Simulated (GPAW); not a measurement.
Here is a GPAW 26.7.0 calculation.

File run.py:

```python
from ase import Atoms
from ase.filters import FrechetCellFilter
from ase.io import write
from ase.optimize import BFGS
from gpaw import GPAW, PW, setup_paths

setup_paths.insert(0, '.')

atoms = Atoms(['Ge', 'Mg', 'Mg', 'Mg', 'Mg', 'Mg'],
              cell=[[0.0, 4.096763, 4.096763],
                    [4.096763, 0.0, 4.096763],
                    [4.096763, 4.096763, 0.0]],
              scaled_positions=[[0.0, 0.0, 0.0],
                                [0.625165, 0.124505, 0.625165],
                                [0.625165, 0.625165, 0.124505],
                                [0.625165, 0.625165, 0.625165],
                                [0.124505, 0.625165, 0.625165],
                                [0.25, 0.25, 0.25]],
              pbc=True)

calc = GPAW(mode=PW(800),
            xc='PBEsol',
            kpts={'size': (4, 4, 4), 'gamma': True},
            occupations={'name': 'fermi-dirac', 'width': 0.05},
            nbands=44,
            convergence={'density': 1e-05, 'forces': 0.0001},
            maxiter=150,
            txt='gpaw.txt')
atoms.calc = calc
opt = BFGS(FrechetCellFilter(atoms), trajectory='relax.traj', logfile='-')
done = opt.run(fmax=0.02, steps=60)
calc.write('gs.gpw')
write('result.traj', atoms)
print('Converged:', done)
print('Cell:', atoms.cell.cellpar().round(4))
print('Volume:', round(atoms.get_volume(), 4))
print(atoms.get_scaled_positions().round(5))
```

Potentials or basis: PAW data sets generated in the run's folder for this functional, pw.

Command:

```sh
$ gpaw-setup -f PBEsol Ge Mg
$ OMP_NUM_THREADS=1 python run.py
```

Predict the relaxed volume.

22.54 Å³/atom.

What does it give for the relaxed cell?

a = 5.761 Å, b = 5.761 Å, c = 5.761 Å, α = 60.00°, β = 60.00°, γ = 60.00°.

Estimate the band gap on the k mesh.

none (metal or under the smearing width).

The path:
| step | energy change (eV) | largest force (eV/Å) | pressure (GPa) | volume (Å³) |
| --- | --- | --- | --- | --- |
| 1 | 0.0000 | 0.0129 | -0.62 | 137.52 |
| 2 | -0.0003 | 0.0103 | -0.60 | 137.43 |
| 3 | -0.0039 | 0.0419 | -0.05 | 135.43 |
| 4 | -0.0039 | 0.0350 | -0.04 | 135.37 |
| 5 | -0.0041 | 0.0001 | 0.00 | 135.22 |

Caveat: the real-space grid changes only in steps as the cell moves.

Time and hardware: the PBEsol cell relaxation behind this (6 atoms in its input) took 2.4 min (wall time) on one thread of Intel Xeon Platinum 8375C (Ice Lake). The host was shared with other jobs.
